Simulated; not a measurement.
# NiS (Millerite): single point with PBE

The system is NiS (Millerite).

```xyz
6
Lattice="4.8095 2.7768 1.0500 -4.8095 2.7768 1.0500 0.0000 -5.5535 1.0500" Properties=species:S:1:pos:R:3 pbc="T T T"
Ni    1.2670    0.7315    0.2772
Ni    0.0000   -1.4630    0.2772
Ni   -1.2670    0.7315    0.2772
S    -1.6218   -0.9363    1.9416
S     0.0000    1.8727    1.9416
S     1.6218   -0.9363    1.9416
```

* Program: an electronic-structure code
* Task: single point
* Functional: PBE
* Potentials or basis: built-in PAW
* Cutoff: 420 eV (not typed: the program's choice for these potentials)
* k mesh: 9 × 9 × 9
* Occupations: fermi-dirac, width 0.05 eV
* Spin: collinear spin, random start
* Starting moments: [0.67, 0.63, 1.18, 0.0, 0.0, 0.0] μB

```json
{"Pressure": "-1.3 GPa", "Largest force": "0.101 eV/Å", "Band gap on the k mesh": "none (metal or under the smearing width)", "Net moment": "0.00 μB per cell", "Absolute moment": "0.00 μB per cell"}
```

Forces on the atoms (eV/Å):
```
Ni   0.032  0.018  0.053
Ni   0.000 -0.037  0.053
Ni  -0.032  0.018  0.053
S    0.074  0.043 -0.053
S    0.000 -0.086 -0.053
S   -0.074  0.043 -0.053
```

Stress tensor (GPa, compression positive):
```
-1.35  0.00  0.00
 0.00 -1.35  0.00
 0.00  0.00 -1.22
```

Levels at points of the mesh, in eV from the Fermi level:
Spin up:
```
           k point  band 34  band 35  band 36  band 37  band 38  band 39
(0.00, 0.00, 0.00)    -0.92    -0.19     0.74     0.74     0.89     0.89
```
Spin down:
| k point | band 32 | band 33 | band 34 | band 35 | band 36 | band 37 | band 38 | band 39 | band 40 | band 41 |
| --- | --- | --- | --- | --- | --- | --- | --- | --- | --- | --- |
| (0.00, 0.00, 0.00) | -1.53 | -1.53 | -0.92 | -0.19 | 0.74 | 0.74 | 0.89 | 0.89 | 3.87 | 6.54 |

It took 87 s on 2 threads of AMD EPYC 9R45 96-Core Processor (Zen 5), with other jobs on the host, peak memory 1.9 GiB.

Caveat: the starting moments weren't kept. With open d or f shells a metallic result of PBE can be an artefact of self-interaction; +U or a hybrid may open a gap.
